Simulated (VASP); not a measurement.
Here is a VASP 6.6.1 calculation.

Contents of INCAR:

```
PREC = Accurate
ENCUT = 520
EDIFF = 1E-7
ISMEAR = -1
SIGMA = 0.05
LREAL = False
LASPH = True
NELM = 100
ALGO = Normal
ISIF = 2
LWAVE = False
LCHARG = False
GGA = PE
NBANDS = 15
```

KPOINTS

```
Automatic mesh
0
Gamma
  8 8 8
```

Contents of POSCAR:

```
LaH3
1.0
    0.0000000000      2.7864794500      2.7864794500
    2.7864794500      0.0000000000      2.7864794500
    2.7864794500      2.7864794500      0.0000000000
La H
1 3
Direct
   -0.0046120000      0.0027030000      0.0057380000
    0.2330900000      0.2629300000      0.2447280000
    0.7385350000      0.7649600000      0.7541310000
    0.5057970000      0.5024360000      0.5008030000
```

Potentials or basis: VASP PAW PBE potentials, release 64 (La, H).

Command:

```bash
$ cat potpaw_PBE.64/La/POTCAR potpaw_PBE.64/H/POTCAR > POTCAR
$ mpirun -np 1 vasp_std > vasp.out
```

Task: What does it give for the largest force?

Result: 0.200 eV/Å.

Task: What does it give for the pressure?

Result: -0.4 GPa.

Task: Predict the band gap on the k mesh.

Result: None (metal or under the smearing width).

Stress tensor (GPa, compression positive):
```
-0.35  0.09  0.21
 0.09 -0.39  0.15
 0.21  0.15 -0.33
```

The run has no spin-orbit coupling, so splittings on La are missing.

Time and hardware: the PBE single point behind this (4 atoms in its input) took 6.1 min on one MPI rank of AMD EPYC 7R43 (Zen 3). The host was shared with other jobs.
